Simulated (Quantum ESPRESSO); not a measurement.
# ZrO2 (P2_1/c) in Quantum ESPRESSO: notebook

Runs on ZrO2. Level: PBEsol. Tasks: single point, equation of state.

Program: Quantum ESPRESSO 7.5. These are calculated values, not measurements. Logs are shortened: lines on timing, memory, paths and dates and some standing lists are left out, and cuts for length are marked.

## (1) The crystal as given

It takes space group P2_1/c (No. 14, monoclinic). The conventional cell has a = 5.149 Å, b = 5.202 Å, c = 5.323 Å, α = 90.00°, β = 99.16°, γ = 90.00°. Zr (site symmetry 1) has 7 O at 2.05 to 2.27 Å as nearest neighbours. Around O (site symmetry 1) lie 3 Zr at 2.05 to 2.16 Å. O (site symmetry 1) is surrounded by 4 Zr at 2.15 to 2.27 Å.

## (2) Single point, PBEsol, 11.03 Å³/atom

Contents of pw.in:

```
&CONTROL
  calculation = 'scf'
  prefix = 'pwscf'
  outdir = './tmp'
  pseudo_dir = './pseudo'
  tprnfor = .true.
  tstress = .true.
  disk_io = 'nowf'
/
&SYSTEM
  ibrav = 0
  nat = 12
  ntyp = 2
  ecutwfc = 45
  ecutrho = 360
  nbnd = 62
  occupations = 'smearing'
  smearing = 'fd'
  degauss = 0.00367493
/
&ELECTRONS
  conv_thr = 2.4d-09
  electron_maxstep = 120
  mixing_beta = 0.5
/
ATOMIC_SPECIES
Zr    91.2240 zr_pbesol_v1.uspp.F.UPF
O     15.9990 o_pbesol_v1.2.uspp.F.UPF
CELL_PARAMETERS angstrom
   5.0435949979    0.0000000000    0.0000000000
   0.0000000000    5.0961008134    0.0000000000
  -0.8304556868    0.0000000000    5.1478805149
ATOMIC_POSITIONS crystal
Zr     0.2762000000    0.4603000000    0.7090000000
Zr     0.7238000000    0.9603000000    0.7910000000
Zr     0.7238000000    0.5397000000    0.2910000000
Zr     0.2762000000    0.0397000000    0.2090000000
O      0.0694000000    0.1685000000    0.8463000000
O      0.9306000000    0.6685000000    0.6537000000
O      0.9306000000    0.8315000000    0.1537000000
O      0.0694000000    0.3315000000    0.3463000000
O      0.4490000000    0.7441000000    0.9792000000
O      0.5510000000    0.2441000000    0.5208000000
O      0.5510000000    0.2559000000    0.0208000000
O      0.4490000000    0.7559000000    0.4792000000
K_POINTS automatic
4 4 4 0 0 0
```

Potentials or basis: GBRV 1.5 PBEsol.

The run is started by

```sh
OMP_NUM_THREADS=1 mpirun -n 2 pw.x -nk 2 -in pw.in > pw.out
```

pw.out:

```text
This program is part of the open-source Quantum ESPRESSO suite
     for quantum simulation of materials; please cite
         "P. Giannozzi et al., J. Phys.:Condens. Matter 21 395502 (2009);
         "P. Giannozzi et al., J. Phys.:Condens. Matter 29 465901 (2017);
         "P. Giannozzi et al., J. Chem. Phys. 152 154105 (2020);
     in publications or presentations arising from this work. More details at

     Message from routine setup:
     using ibrav=0 with symmetry is DISCOURAGED, use correct ibrav instead

     K-points division:     npool     =       2
     Subspace diagonalization in iterative solution of the eigenvalue problem:
     a serial algorithm will be used

     G-vector sticks info
     --------------------
     sticks:   dense  smooth     PW     G-vecs:    dense   smooth      PW
     Sum        2623    1309    389               102937    36463    5899

     Using Slab Decomposition

     bravais-lattice index     =            0
     lattice parameter (alat)  =       9.5310  a.u.
     unit-cell volume          =     892.9009 (a.u.)^3
     number of atoms/cell      =           12
     number of atomic types    =            2
     number of electrons       =        96.00
     number of Kohn-Sham states=           62
     kinetic-energy cutoff     =      45.0000  Ry
     charge density cutoff     =     360.0000  Ry
     scf convergence threshold =      2.4E-09
     mixing beta               =       0.5000
     number of iterations used =            8  plain     mixing
     Exchange-correlation= SLA  PW   PSX  PSC
                           (   1   4  10   8   0   0   0)

     celldm(1)=   9.531013  celldm(2)=   0.000000  celldm(3)=   0.000000
     celldm(4)=   0.000000  celldm(5)=   0.000000  celldm(6)=   0.000000

     crystal axes: (cart. coord. in units of alat)
               a(1) = (   1.000000   0.000000   0.000000 )
               a(2) = (   0.000000   1.010410   0.000000 )
               a(3) = (  -0.164656   0.000000   1.020677 )

     reciprocal axes: (cart. coord. in units 2 pi/alat)
               b(1) = (  1.000000 -0.000000  0.161320 )
               b(2) = (  0.000000  0.989697 -0.000000 )
               b(3) = (  0.000000  0.000000  0.979742 )

     PseudoPot. # 1 for Zr read from file:
     zr_pbesol_v1.uspp.F.UPF
     Pseudo is Ultrasoft + core correction, Zval = 12.0
     Generated by new atomic code, or converted to UPF format
     Using radial grid of  887 points,  6 beta functions with:
                l(1) =   0
                l(2) =   0
                l(3) =   1
                l(4) =   1
                l(5) =   2
                l(6) =   2
     Q(r) pseudized with  6 coefficients,  rinner =    1.200   1.200   1.200
                                                       1.200   1.200

     PseudoPot. # 2 for O  read from file:
     o_pbesol_v1.2.uspp.F.UPF
     Pseudo is Ultrasoft + core correction, Zval =  6.0
     Generated by new atomic code, or converted to UPF format
     Using radial grid of  737 points,  5 beta functions with:
                l(1) =   0
                l(2) =   0
                l(3) =   1
                l(4) =   1
                l(5) =   2
     Q(r) pseudized with  8 coefficients,  rinner =    0.900   0.900   0.900
                                                       0.900   0.900

     atomic species   valence    mass     pseudopotential
     Zr               12.00    91.22400     Zr( 1.00)
     O                 6.00    15.99900     O ( 1.00)

      4 Sym. Ops., with inversion, found ( 2 have fractional translation)

   Cartesian axes

     site n.     atom                  positions (alat units)
         1        Zr     tau(   1) = (   0.1594592   0.4650919   0.7236599  )
         2        Zr     tau(   2) = (   0.5935575   0.9702971   0.8073554  )
         3        Zr     tau(   3) = (   0.6758852   0.5453185   0.2970170  )
[... 46 lines left out ...]

     Check: negative core charge=   -0.000002

     Initial potential from superposition of free atoms

     starting charge      95.9921, renormalised to      96.0000

     negative rho (up, down):  2.418E-01 0.000E+00
     Starting wfcs are   84 randomized atomic wfcs

     Self-consistent Calculation

     iteration #  1     ecut=    45.00 Ry     beta= 0.50
     Davidson diagonalization with overlap
     ethr =  1.00E-02,  avg # of iterations =  2.0

     negative rho (up, down):  2.497E-01 0.000E+00
[... 76 lines left out ...]
     iteration # 10     ecut=    45.00 Ry     beta= 0.50
     Davidson diagonalization with overlap
     ethr =  3.07E-11,  avg # of iterations =  2.3

     negative rho (up, down):  2.592E-01 0.000E+00

     End of self-consistent calculation

          k = 0.0000 0.0000 0.0000 (  4559 PWs)   bands (ev):

   -35.6604 -35.5733 -35.5618 -35.5614 -14.6148 -14.5441 -14.5265 -14.0645
   -13.9654 -13.8932 -13.8115 -13.7687 -13.7266 -13.6652 -13.6265 -13.5223
    -6.3234  -5.2799  -5.0834  -4.9301  -4.3059  -4.1173  -3.8307  -3.7019
     5.9909   6.0377   6.5397   6.7134   6.7332   7.0682   8.0774   8.2174
     8.5009   8.6975   8.7651   8.7746   9.4858   9.4923   9.5209   9.5941
     9.7120  10.1776  10.3060  10.5840  10.7815  10.9538  11.2406  11.3914
    15.5964  16.0198  16.3141  16.6347  16.7347  17.1762  17.2764  17.6649
    17.6662  18.2086  18.3349  18.4992  18.6740  18.9319
[... 223 lines left out ...]
   -35.6247 -35.5979 -35.5790 -35.5554 -14.4848 -14.3215 -14.2023 -14.1965
   -14.1895 -14.0216 -13.8564 -13.8478 -13.7560 -13.7054 -13.6832 -13.6258
    -5.5817  -5.1255  -5.0120  -4.7311  -4.5564  -4.2542  -4.1373  -4.0343
     6.0547   6.6218   6.6858   6.8978   6.9147   7.0919   7.7230   7.9378
     8.1145   8.2592   8.7372   8.8207   9.2113   9.6102   9.7414   9.7916
     9.9031  10.1455  10.1694  10.5290  10.7081  10.8581  11.0031  11.3174
    15.2206  16.2048  16.2356  16.4613  16.9030  16.9126  17.2414  17.4997
    18.1863  18.3277  18.4584  18.4891  19.1358  19.3607

          k =-0.5000 0.0000 0.1643 (  4545 PWs)   bands (ev):

   -35.6201 -35.5895 -35.5880 -35.5593 -14.4586 -14.3146 -14.2609 -14.2555
   -14.1255 -14.0572 -13.9383 -13.8175 -13.7153 -13.6783 -13.6777 -13.5967
    -5.4543  -5.0954  -4.9731  -4.7485  -4.5068  -4.3056  -4.2697  -4.1032
     6.4294   6.6219   6.8393   6.8493   6.9132   7.1630   7.5500   8.0509
     8.0980   8.4693   8.6248   8.9744   8.9831   9.4572   9.6470   9.8360
     9.9334  10.0896  10.2681  10.2717  10.6020  10.6256  10.8443  11.3135
    15.2746  15.8476  16.3560  16.5259  16.8841  17.0755  17.2636  17.2703
    18.0206  18.3354  18.5294  18.6955  19.2526  19.6678
[... 14 lines left out ...]
   -35.6181 -35.5990 -35.5782 -35.5617 -14.4711 -14.3520 -14.2616 -14.2537
   -14.1549 -14.0364 -13.8275 -13.8034 -13.7282 -13.7093 -13.6490 -13.6416
    -5.5290  -5.0548  -4.9917  -4.8318  -4.5533  -4.3636  -4.1245  -4.0246
     6.3846   6.6816   6.7910   6.8909   7.1095   7.4064   7.6691   8.1269
     8.1432   8.4050   8.6432   8.8520   9.0615   9.2264   9.3813   9.5241
     9.9233  10.2831  10.2838  10.3207  10.5316  10.7688  10.8050  11.0185
    15.5432  15.7860  16.3614  16.6034  17.0246  17.0373  17.3060  17.4439
    17.6229  18.0091  18.7655  19.0074  19.3051  19.3968

          k =-0.5000 0.2474 0.1643 (  4553 PWs)   bands (ev):

   -35.6146 -35.5942 -35.5835 -35.5646 -14.5037 -14.4325 -14.3803 -14.2752
   -14.0707 -13.9584 -13.8163 -13.7660 -13.7211 -13.6828 -13.6452 -13.6111
    -5.5445  -5.1327  -5.0694  -5.0080  -4.3742  -4.3037  -4.0758  -3.9766
     6.6051   6.7084   6.8306   6.9648   7.1325   7.4421   7.7798   7.8256
     8.0156   8.3668   8.7785   8.8979   9.2865   9.2997   9.4094   9.6824
     9.7932   9.9984  10.1015  10.2002  10.3684  10.6622  10.8031  11.0434
    15.4483  15.9639  16.0226  16.6852  16.8864  16.9594  17.1981  17.4207
    17.7697  18.1115  18.3356  18.8976  19.2699  19.4723

          k =-0.5000 0.2474-0.5705 (  4540 PWs)   bands (ev):

   -35.6034 -35.6034 -35.5750 -35.5750 -14.5008 -14.5008 -14.4074 -14.4074
   -13.9043 -13.9043 -13.8263 -13.8263 -13.6926 -13.6926 -13.5876 -13.5876
    -5.4055  -5.4055  -5.1248  -5.1248  -4.1851  -4.1851  -4.0331  -4.0331
     6.7174   6.7174   7.1343   7.1343   7.2814   7.2814   7.5821   7.5821
     8.4132   8.4132   8.7935   8.7935   9.0907   9.0907   9.4692   9.4692
     9.9439   9.9439  10.0628  10.0628  10.6620  10.6620  10.7578  10.7578
    15.4964  15.4964  16.4689  16.4689  16.7250  16.7250  17.4166  17.4166
    17.7854  17.7854  18.6044  18.6044  19.2982  19.2983

          k =-0.5000-0.4948-0.0807 (  4564 PWs)   bands (ev):

   -35.6054 -35.6054 -35.5730 -35.5730 -14.4308 -14.4308 -14.2873 -14.2873
   -14.0838 -14.0838 -13.8263 -13.8263 -13.6739 -13.6739 -13.6411 -13.6411
    -5.3071  -5.3071  -4.8851  -4.8851  -4.4660  -4.4660  -4.0988  -4.0988
     6.8306   6.8306   7.0895   7.0895   7.3144   7.3144   7.6832   7.6832
     8.3769   8.3769   8.6624   8.6624   9.2355   9.2355   9.5332   9.5332
     9.7849   9.7849   9.9843   9.9843  10.4695  10.4695  10.8427  10.8427
    15.9194  15.9194  16.2926  16.2926  17.1924  17.1924  17.3533  17.3533
    17.6095  17.6095  19.0534  19.0534  19.1424  19.1424

          k =-0.5000-0.4948 0.1643 (  4558 PWs)   bands (ev):

   -35.6030 -35.6030 -35.5753 -35.5753 -14.5175 -14.5175 -14.4054 -14.4054
   -13.9200 -13.9200 -13.7749 -13.7749 -13.6731 -13.6731 -13.6244 -13.6244
    -5.4471  -5.4471  -5.1415  -5.1415  -4.1950  -4.1950  -3.9735  -3.9735
     6.9025   6.9025   7.0976   7.0976   7.2236   7.2236   7.7316   7.7316
     8.5468   8.5468   8.7261   8.7261   8.8995   8.8995   9.5929   9.5929
     9.8834   9.8834  10.1017  10.1017  10.3641  10.3641  10.6980  10.6980
    15.8052  15.8052  16.2811  16.2811  16.9328  16.9328  17.2528  17.2528
    17.7504  17.7504  18.6077  18.6077  19.2857  19.2857

          k =-0.5000-0.4948-0.5705 (  4580 PWs)   bands (ev):

   -35.6002 -35.6002 -35.5781 -35.5781 -14.5685 -14.5685 -14.4966 -14.4966
   -13.7982 -13.7982 -13.7199 -13.7199 -13.6980 -13.6980 -13.6058 -13.6058
    -5.5634  -5.5634  -5.3020  -5.3020  -4.0251  -4.0251  -3.8669  -3.8669
     6.8360   6.8360   7.1429   7.1429   7.3518   7.3518   7.7528   7.7528
     8.5409   8.5409   8.6910   8.6910   9.0757   9.0757   9.2493   9.2493
     9.8891   9.8891  10.1049  10.1049  10.3970  10.3970  10.7301  10.7301
    15.6806  15.6806  16.2608  16.2608  16.7477  16.7477  17.0669  17.0669
    18.0326  18.0326  18.1509  18.1509  19.3656  19.3656

     the Fermi energy is    13.2106 ev

!    total energy              =    -656.26008328 Ry
     estimated scf accuracy    <          1.3E-09 Ry
     smearing contrib. (-TS)   =       0.00000000 Ry
     internal energy E=F+TS    =    -656.26008328 Ry

     The total energy is F=E-TS. E is the sum of the following terms:
     one-electron contribution =    -117.58610918 Ry
     hartree contribution      =     118.72743762 Ry
     xc contribution           =    -129.54893956 Ry
     ewald contribution        =    -527.85247216 Ry

     convergence has been achieved in  10 iterations

     negative rho (up, down):  2.592E-01 0.000E+00

     Forces acting on atoms (cartesian axes, Ry/au):

     atom    1 type  1   force =     0.01396233   -0.00167949    0.00998726
     atom    2 type  1   force =    -0.01396233   -0.00167949   -0.00998726
     atom    3 type  1   force =    -0.01396233    0.00167949   -0.00998726
     atom    4 type  1   force =     0.01396233    0.00167949    0.00998726
     atom    5 type  2   force =    -0.00341085   -0.00045084   -0.00689526
     atom    6 type  2   force =     0.00341085   -0.00045084    0.00689526
     atom    7 type  2   force =     0.00341085    0.00045084    0.00689526
     atom    8 type  2   force =    -0.00341085    0.00045084   -0.00689526
     atom    9 type  2   force =    -0.00729569   -0.00399731    0.00199132
     atom   10 type  2   force =     0.00729569   -0.00399731   -0.00199132
     atom   11 type  2   force =     0.00729569    0.00399731   -0.00199132
     atom   12 type  2   force =    -0.00729569    0.00399731    0.00199132

     Total force =     0.041476     Total SCF correction =     0.000080

     Computing stress (Cartesian axis) and pressure

     negative rho (up, down):  2.592E-01 0.000E+00
          total   stress  (Ry/bohr**3)                   (kbar)     P=      146.16
   0.00100827   0.00000000   0.00001481          148.32        0.00        2.18
   0.00000000   0.00105515   0.00000000            0.00      155.22        0.00
   0.00001481   0.00000000   0.00091727            2.18        0.00      134.94

=------------------------------------------------------------------------------=
   JOB DONE.
=------------------------------------------------------------------------------=
```

Wall time 1.7 min (2 MPI ranks of Arm Neoverse V2, shared host); peak memory 0.64 GiB.

What came out:

```yaml
Free_energy: -8928.8733 eV
Pressure: 14.6 GPa
Largest_force: 0.443 eV/Å
Band_gap_on_the_k_mesh: 3.83 eV, indirect (least direct gap 3.90 eV)
```

## (3) Single point, PBEsol, 11.26 Å³/atom

Changes to pw.in since step 2:

```diff
@@ -29,5 +29,5 @@
 CELL_PARAMETERS angstrom
-   5.0435949979    0.0000000000    0.0000000000
-   0.0000000000    5.0961008134    0.0000000000
-  -0.8304556868    0.0000000000    5.1478805149
+   5.0791144428    0.0000000000    0.0000000000
+   0.0000000000    5.1319900297    0.0000000000
+  -0.8363041590    0.0000000000    5.1841343890
 ATOMIC_POSITIONS crystal
```

Potentials or basis: GBRV 1.5 PBEsol.

The run is started by

```sh
OMP_NUM_THREADS=1 mpirun -n 2 pw.x -nk 2 -in pw.in > pw.out
```

Run time: 1.7 min. Hardware: 2 MPI ranks of Arm Neoverse V2, shared host; peak memory 0.66 GiB.

The run converged. Its results:

* Free energy: -8929.0785 eV
* Pressure: 8.6 GPa
* Largest force: 0.307 eV/Å
* Band gap on the k mesh: 3.75 eV, indirect (least direct gap 3.83 eV)

## (4) Single point, PBEsol, 11.50 Å³/atom

Changes to pw.in since step 3:

```diff
@@ -29,5 +29,5 @@
 CELL_PARAMETERS angstrom
-   5.0791144428    0.0000000000    0.0000000000
-   0.0000000000    5.1319900297    0.0000000000
-  -0.8363041590    0.0000000000    5.1841343890
+   5.1141439252    0.0000000000    0.0000000000
+   0.0000000000    5.1673841829    0.0000000000
+  -0.8420719561    0.0000000000    5.2198881698
 ATOMIC_POSITIONS crystal
```

The run is started by

```sh
OMP_NUM_THREADS=1 mpirun -n 2 pw.x -nk 2 -in pw.in > pw.out
```

It took 1.9 min on 2 MPI ranks of Arm Neoverse V2, shared host; peak memory 0.66 GiB.

Results (log left out):

* Free energy: -8929.1828 eV
* Pressure: 3.1 GPa
* Largest force: 0.199 eV/Å
* Band gap on the k mesh: 3.68 eV, indirect (least direct gap 3.75 eV)

## (5) Single point, PBEsol, 11.73 Å³/atom

Changes to pw.in since step 4:

```diff
@@ -29,5 +29,5 @@
 CELL_PARAMETERS angstrom
-   5.1141439252    0.0000000000    0.0000000000
-   0.0000000000    5.1673841829    0.0000000000
-  -0.8420719561    0.0000000000    5.2198881698
+   5.1487000000    0.0000000000    0.0000000000
+   0.0000000000    5.2023000000    0.0000000000
+  -0.8477618041    0.0000000000    5.2551587544
 ATOMIC_POSITIONS crystal
```

The run is started by

```sh
OMP_NUM_THREADS=1 mpirun -n 2 pw.x -nk 2 -in pw.in > pw.out
```

Run time: 2.2 min. Hardware: 2 MPI ranks of Arm Neoverse V2, shared host; peak memory 0.68 GiB.

Results (log left out):

```
Free energy            : -8929.1963 eV
Pressure               : -1.8 GPa
Largest force          : 0.156 eV/Å
Band gap on the k mesh : 3.61 eV, indirect (least direct gap 3.68 eV)
```

## (6) Single point, PBEsol, 11.96 Å³/atom

Changes to pw.in since step 5:

```diff
@@ -29,5 +29,5 @@
 CELL_PARAMETERS angstrom
-   5.1487000000    0.0000000000    0.0000000000
-   0.0000000000    5.2023000000    0.0000000000
-  -0.8477618041    0.0000000000    5.2551587544
+   5.1827983447    0.0000000000    0.0000000000
+   0.0000000000    5.2367533219    0.0000000000
+  -0.8533762843    0.0000000000    5.2899621445
 ATOMIC_POSITIONS crystal
```

Potentials or basis: GBRV 1.5 PBEsol.

The run is started by

```sh
OMP_NUM_THREADS=1 mpirun -n 2 pw.x -nk 2 -in pw.in > pw.out
```

Run time: 1.9 min. Hardware: 2 MPI ranks of Arm Neoverse V2, shared host; peak memory 0.68 GiB.

Results (log left out):

```yaml
Free_energy: -8929.1282 eV
Pressure: -6.2 GPa
Largest_force: 0.201 eV/Å
Band_gap_on_the_k_mesh: 3.53 eV, indirect (least direct gap 3.61 eV)
```

## (7) Single point, PBEsol, 12.20 Å³/atom

Changes to pw.in since step 6:

```diff
@@ -29,5 +29,5 @@
 CELL_PARAMETERS angstrom
-   5.1827983447    0.0000000000    0.0000000000
-   0.0000000000    5.2367533219    0.0000000000
-  -0.8533762843    0.0000000000    5.2899621445
+   5.2164538224    0.0000000000    0.0000000000
+   0.0000000000    5.2707591665    0.0000000000
+  -0.8589178440    0.0000000000    5.3243135106
 ATOMIC_POSITIONS crystal
```

The run is started by

```sh
OMP_NUM_THREADS=1 mpirun -n 2 pw.x -nk 2 -in pw.in > pw.out
```

Run time: 2.1 min. Hardware: 2 MPI ranks of Arm Neoverse V2, shared host; peak memory 0.7 GiB.

It converged, with:

* Free energy: -8928.9866 eV
* Pressure: -10.1 GPa
* Largest force: 0.286 eV/Å
* Band gap on the k mesh: 3.46 eV, indirect (least direct gap 3.54 eV)

## (8) Single point, PBEsol, 12.43 Å³/atom

Changes to pw.in since step 7:

```diff
@@ -29,5 +29,5 @@
 CELL_PARAMETERS angstrom
-   5.2164538224    0.0000000000    0.0000000000
-   0.0000000000    5.2707591665    0.0000000000
-  -0.8589178440    0.0000000000    5.3243135106
+   5.2496805388    0.0000000000    0.0000000000
+   0.0000000000    5.3043317861    0.0000000000
+  -0.8643888058    0.0000000000    5.3582272499
 ATOMIC_POSITIONS crystal
```

The run is started by

```sh
OMP_NUM_THREADS=1 mpirun -n 2 pw.x -nk 2 -in pw.in > pw.out
```

Run time: 2.1 min. Hardware: 2 MPI ranks of Arm Neoverse V2, shared host; peak memory 0.72 GiB.

The run converged. Its results:

```
Free energy            : -8928.7788 eV
Pressure               : -13.7 GPa
Largest force          : 0.378 eV/Å
Band gap on the k mesh : 3.40 eV, indirect (least direct gap 3.47 eV)
```

## (9) Equation of state, PBEsol

Potentials or basis: GBRV 1.5 PBEsol.

No new run: the results of the series are fitted here.

What came out:

- Equilibrium volume: 11.65 Å³/atom
- Bulk modulus at fixed shape and positions: 239 GPa
- Pressure derivative of the bulk modulus: 4.2

Energy against volume, from the lowest point:
| volume (Å³/atom) | energy (meV/atom) |
| --- | --- |
| 11.026 | 26.92 |
| 11.261 | 9.82 |
| 11.495 | 1.12 |
| 11.730 | 0.00 |
| 11.965 | 5.67 |
| 12.199 | 17.48 |
| 12.434 | 34.80 |

Caveat: the cell was scaled at fixed shape and fractional positions, which overstates the stiffness of a crystal with free parameters, most of all of layers and chains.
